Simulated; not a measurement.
## Settings and field gradients in Be₄Si₂H₂O₉

Cell: a COD entry, atoms as given.

Space group Cmc2_1 (No. 36); a = 8.7135, b = 15.2680, c = 4.5683 Å.

| site | Wyckoff | site symmetry | x | y | z |
| --- | --- | --- | --- | --- | --- |
| Be1 | 8b | 1 | 0.8274 | 0.0525 | 0.8438 |
| Be5 | 8b | 1 | 0.6736 | 0.2202 | 0.8491 |
| Si | 8b | 1 | 0.6749 | 0.1141 | 0.3460 |
| H13 | 4a | m.. | 0.5000 | 0.7006 | 0.5797 |
| H15 | 4a | m.. | 0.5000 | 0.3675 | 0.5470 |
| O17 | 8b | 1 | 0.7101 | 0.1243 | 0.0000 |
| O21 | 8b | 1 | 0.7905 | 0.0430 | 0.4935 |
| O25 | 8b | 1 | 0.7062 | 0.2091 | 0.4988 |
| O29 | 4a | m.. | 0.5000 | 0.0847 | 0.4084 |
| O31 | 4a | m.. | 0.5000 | 0.2553 | 0.9123 |
| O33 | 4a | m.. | 0.5000 | 0.5876 | 0.9022 |

One atom of each set is listed; the run and its k-mesh use a cell of 34 atoms with edges of 8.79, 8.79, 4.57 Å.

Reference run. Computed with an electronic-structure code: DFT, PBE, plane waves and PAW, scalar-relativistic, 420 eV cutoff, Γ-centred 3×3×5 k-points, Fermi–Dirac smearing 0.02 eV.

It gives V_zz (10²¹ V/m²) O31 12.29 (η 0.57), H15 4.70 (η 0.07), Si 0.58 (η 0.55), among others. Each of these runs changes the input as listed (caps on SCF iterations aside):

A. scf.occupations.width: 0.02 → 0.001; hamiltonian.xc: pbe → rpbe
B. scf.n_extra_bands: not typed → 1

Question: Which of these changes matter for the gradients?

Answer: 

```json
{"run": "A", "O31 V_zz (η)": "12.64 (0.58)", "H15 V_zz (η)": "4.70 (0.07)", "Si V_zz (η)": "0.58 (0.54)", "largest change of a gradient tensor, all atoms": "0.35", "note": "converged; another functional"}
{"run": "B", "O31 V_zz (η)": "12.29 (0.57)", "H15 V_zz (η)": "4.70 (0.07)", "Si V_zz (η)": "0.58 (0.55)", "largest change of a gradient tensor, all atoms": "0.00", "note": "converged"}
```

Run A moves them most, on O31 (V_zz from 12.29 to 12.64).

In run A the shift comes from hamiltonian.xc: the other keys steer the path to self-consistency or leave the density as it is (the gap is far wider than the smearing).

On the reference run: At this cell the principal stresses reach 5 GPa in size with PBE, which can matter for small gradients. The largest force is 1.7 eV/Å, so the atoms aren't at the calculated equilibrium and relaxing them would move these values.

Time and hardware: 3 timed runs behind this (inputs of 34 atoms) took 35 to 50 s of wall time each, on one thread of Intel Xeon Platinum 8488C (Sapphire Rapids). Launch command: `dft run input.yaml --threads 1 --pin off --max-ram 3072MiB --backend cpu --events-out ev --progress --plain --runs-dir out`. The hosts were shared, so the times are rough. The program was a development build.
